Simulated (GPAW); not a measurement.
TiAl:

```
Ti Al
1.0
     2.86726    0.00000    0.00000
    -1.43363    2.48312    0.00000
     0.00000    0.00000    4.67808
Ti Al
1 1
Direct
  0.00000 0.00000 0.00000
  0.33333 0.66667 0.50000
```

The cell comes from a database or a generator and needn't be the stable form of this composition.

```yaml
Program: GPAW 26.7.0
Task: relaxation of cell and atoms
Functional: PBEsol
Potentials_or_basis: PAW data sets generated in the run's folder for this functional
Cutoff: 600 eV
Basis: pw
k_mesh: 9 × 9 × 5
Occupations: fermi-dirac, width 0.05 eV
Spin: no spin polarisation
```

At the start: pressure -3.0 GPa; volume 16.65 Å³/atom.

Where does the relaxation end?

Over 3 steps the energy falls by 3.3 meV/atom and the volume is 16.18 Å³/atom (-2.8 %); space group P-6m2 (No. 187, to 0.05 Å).

The path:
```tsv
step	energy change (eV)	largest force (eV/Å)	pressure (GPa)	volume (Å³)
1	0.0000	0.0000	-3.05	33.31
2	-0.0033	0.0000	-2.35	33.08
3	-0.0067	0.0000	0.06	32.36
```

Final structure:
```
Ti Al
1.0
     2.84189    0.00000    0.00000
    -1.42095    2.46115    0.00000
     0.00000    0.00000    4.62679
Ti Al
1 1
Direct
  0.00000 0.00000 0.00000
  0.33333 0.66667 0.50000
```

Caveat: the real-space grid changes only in steps as the cell moves.

The PBEsol cell relaxation behind this (2 atoms in its input) took 42 s of wall time on one thread of Arm Neoverse V2. The host was shared, so the time is rough.
